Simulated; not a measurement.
Space group Pmmm (No. 47). a = 3.692 Å, b = 3.884 Å, c = 6.525 Å, α = 90.00°, β = 90.00°, γ = 90.00°
```csv
atom,site,symmetry,x,y,z
Ta,1d,mmm,0.5000,0.0000,0.5000
Ta,1a,mmm,0.0000,0.0000,0.0000
O,2q,mm2,0.0000,0.0000,0.3203
O,1h,mmm,0.5000,0.5000,0.5000
O,1b,mmm,0.5000,0.0000,0.0000
O,1e,mmm,0.0000,0.5000,0.0000
```

Equation of state of this Ta2O5 structure (not necessarily the ground state), with shape and atoms relaxed at each volume where symmetry leaves them free. Level of theory: DFT PBE, scalar-relativistic, plane waves, PAW.

Plane waves to 420 eV, a k mesh through Γ of 10×10×6 on the computed 7-atom cell and Gaussian smearing (0.02 eV); no spin polarisation.

```csv
V (Å³/atom),E − E(largest V) (meV/atom),P (GPa),gap on mesh (eV)
11.765,80.52,33.06,0.49
12.166,11.22,22.60,0.44
12.567,-33.96,13.79,0.39
12.968,-58.82,6.33,0.36
13.369,-66.49,0.00,0.33
13.770,-59.67,-5.33,0.32
14.171,-40.74,-9.77,0.33
14.706,0.00,-14.49,0.37
```

Task: Fit a third-order Birch–Murnaghan equation to E(V).

Result: V0 = 13.37 Å³/atom, B0 = 191 GPa, B0' = 4.7.

Spin-orbit coupling is left out, which matters for the bands of heavy elements.

Cost: 8 runs of about 17 core-minutes in all, on Arm Neoverse V2 (shared hosts).